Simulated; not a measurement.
# B13C2: the cost of one run

Program: an electronic-structure code. Level of theory: DFT PBE, scalar-relativistic, plane waves, PAW. These are calculated values, not measurements.

1 further run of the same task is left out (set aside as unsound or not needed).

## 1. The starting structure

Symmetry: R-3m, No. 166, trigonal system. The conventional cell has a = 5.653 Å, b = 5.653 Å, c = 12.156 Å, α = 90.00°, β = 90.00°, γ = 120.00°. B (site symmetry -3m) has 2 C at 1.46 Å as nearest neighbours. B (site symmetry m) is surrounded by 1 C at 1.62 Å and 5 B at 1.77 to 1.81 Å. B (site symmetry m) is surrounded by 6 B at 1.76 to 1.81 Å. Around C (site symmetry 3m) lie 4 B at 1.46 to 1.62 Å.

Coordinates:

```
B C
1.0
     2.82652    1.63189    4.05214
    -2.82652    1.63189    4.05214
     0.00000   -3.26378    4.05214
B C
13 2
Direct
  0.50000 0.50000 0.50000
  0.80478 0.31604 0.80478
  0.80478 0.80478 0.31604
  0.31604 0.80478 0.80478
  0.68396 0.19522 0.19522
  0.19522 0.68396 0.19522
  0.19522 0.19522 0.68396
  0.00723 0.32487 0.00723
  0.00723 0.00723 0.32487
  0.32487 0.00723 0.00723
  0.67513 0.99277 0.99277
  0.99277 0.67513 0.99277
  0.99277 0.99277 0.67513
  0.62002 0.62002 0.62002
  0.37998 0.37998 0.37998
```

It goes back to an entry of the Materials Project.

This cell was relaxed beforehand with the same method: volume 7.48 Å³/atom, gap on the mesh none (metal).

## 2. Elastic constants, atoms relaxed

File input.yaml:

```yaml
crystal:
  lattice:
    - [2.8265192408, 1.6318916445, 4.0521385405]
    - [-2.8265192408, 1.6318916445, 4.0521385405]
    - [0.0, -3.2637832891, 4.0521385405]
  atoms:
    - { symbol: B, position: [0.5, 0.5, 0.5] }
    - { symbol: B, position: [0.8047784718, 0.3160438862, 0.8047784718] }
    - { symbol: B, position: [0.8047784718, 0.8047784718, 0.3160438862] }
    - { symbol: B, position: [0.3160438862, 0.8047784718, 0.8047784718] }
    - { symbol: B, position: [0.6839561138, 0.1952215282, 0.1952215282] }
    - { symbol: B, position: [0.1952215282, 0.6839561138, 0.1952215282] }
    - { symbol: B, position: [0.1952215282, 0.1952215282, 0.6839561138] }
    - { symbol: B, position: [0.0072337586, 0.3248701531, 0.0072337586] }
    - { symbol: B, position: [0.0072337586, 0.0072337586, 0.3248701531] }
    - { symbol: B, position: [0.3248701531, 0.0072337586, 0.0072337586] }
    - { symbol: B, position: [0.6751298469, 0.9927662414, 0.9927662414] }
    - { symbol: B, position: [0.9927662414, 0.6751298469, 0.9927662414] }
    - { symbol: B, position: [0.9927662414, 0.9927662414, 0.6751298469] }
    - { symbol: C, position: [0.620019341, 0.620019341, 0.620019341] }
    - { symbol: C, position: [0.379980659, 0.379980659, 0.379980659] }
basis:
  ecutwfc: 240.0
kpoints:
  mp_grid: { grid: [9, 9, 9] }
hamiltonian:
  xc: pbe
scf:
  occupations: { method: fermi_dirac, width: 0.15 }
output:
  forces: true
  stress: true
  eigenvalues: true
elastic:
  mode: relaxed_ion
  amplitude: 0.005
  stencil: two_point
```

The run is started by

```console
$ dft run input.yaml --threads 1 --pin off --max-ram 2560MiB --backend cpu --events-out ev --progress --plain --runs-dir out
```

**Question.** How long does this run take on 1 thread of Intel Xeon Platinum 8488C (Sapphire Rapids), shared host, and how much memory does it need?

About 8.9 min, with a peak of 0.66 GiB.
